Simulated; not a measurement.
## How HoS converges under different mixers and occupations

HoS is taken as a measured crystal structure (space group Fm-3m), 2 atoms in the cell. Source: COD entry 9008646; it may be a high-temperature, high-pressure or metastable form.

```
Ho S
1.0
     0.00000    2.73250    2.73250
     2.73250    0.00000    2.73250
     2.73250    2.73250    0.00000
Ho S
1 1
Direct
  0.00000 0.00000 0.00000
  0.50000 0.50000 0.50000
```

Site labels below count the atoms in this order, from 1.

Level of theory: DFT, PBE, PAW, plane waves, scalar-relativistic in a development build ahead of 0.2.0.

| Setting | Value |
| --- | --- |
| Plane-wave cutoff | 420 eV |
| k-point mesh | 6×6×6 (Γ-centred) |
| Occupations | Fermi–Dirac smearing, 0.05 eV |
| Spin | off |

The starting density is a sum of atomic densities corrected by a trained network, so it is already close to self-consistency.

Spin–orbit coupling is left out, so orbital moments of the f shell are missing. A semilocal functional without U tends to delocalise d and f electrons. Spin is off, though the compound may be magnetic.

Command:
```sh
dft run input.yaml --threads 2 --pin off --max-ram 5120MiB --backend cpu --events-out ev --progress --plain --runs-dir out
```

Machine: 2 threads of Arm Neoverse V1, with other jobs on the host.

Each row changes the named settings. The search for lower states is off throughout, and rows that name a mixer don't switch to direct minimisation unless they say so. “A, then B” is a new run with the settings A changed by B. Counts include iterations that the program adds to test a close or to solve more bands, and some failed runs stop two short of their limit.

```csv
settings,iteration limit,outcome,wall time (s),result against the default run
default SCF settings,default,converged in 9 iterations,0.89,reference
"linear mixing, β 0.3, no preconditioner",50,not converged after 50 iterations,6.7,cycles
"linear mixing, β 0.3, no preconditioner, then a switch to direct minimisation allowed after 20 iterations, with a limit of 50",50,converged in 28 iterations,7.2,the same free energy
"linear mixing, β 0.3, no preconditioner, then β lowered to 0.075",50,not converged after 50 iterations,1.6,slow
"linear mixing, β 0.3, no preconditioner, then mixing history raised to 8",50,converged in 9 iterations,0.75,the same free energy
"linear mixing, β 0.3, no preconditioner, then Kerker preconditioner added",50,not converged after 50 iterations,5,cycles
k-point mesh 3x3x3,50,converged in 10 iterations,0.46,"free energy shifted by +13.2 meV/atom, pressure 3.9 GPa against 4.6"
density-residual threshold 1e-2 eV,default,converged in 6 iterations,0.68,"the same free energy, the program's other tests kept it going past the loose threshold"
"cold smearing, width 0.3 eV",50,converged in 10 iterations,0.79,"free energy shifted by +53.4 meV/atom, zero-width estimate shifted by +21.0 meV/atom, pressure 4.8 GPa against 4.6"
iteration limit 12,12,converged in 9 iterations,0.8,the same free energy
"Anderson, β 0.02, history 2, no preconditioner",50,not converged after 50 iterations,1.7,slow
"Anderson, β 0.02, history 2, no preconditioner, then Kerker preconditioner added",50,not converged after 50 iterations,1.7,slow
"Anderson, β 0.02, history 2, no preconditioner, then iteration limit raised to 200",200,converged in 148 iterations,5.1,the same free energy
"Anderson, β 0.02, history 2, no preconditioner, then mixing history raised to 8",50,converged in 14 iterations,0.94,the same free energy
"Broyden, β 0.1, history 8, no preconditioner",50,converged in 11 iterations,0.84,the same free energy
"Broyden, β 0.7, preconditioner Kerker",50,converged in 11 iterations,0.83,the same free energy
0 bands beyond the filled ones,50,input refused,0.07,"inconsistent input (scf.n_extra_bands, scf.occupations.method): n_bands = 14 leaves no empty band above the 14 bands per channel that the deck's 27 electrons occupy, [...]"
"0 bands beyond the filled ones, then 12 bands beyond the filled ones",50,converged in 8 iterations,0.75,the same free energy
```

With the default settings (MSR1 mixing, preconditioner Kerker) the run converges, with no gap on the k-mesh. At the default threshold and band count the same state takes 9 iterations at best (“default SCF settings”) and 148 at worst (“Anderson, β 0.02, history 2, no preconditioner, then iteration limit raised to 200”). 6 of 18 runs gave no result.
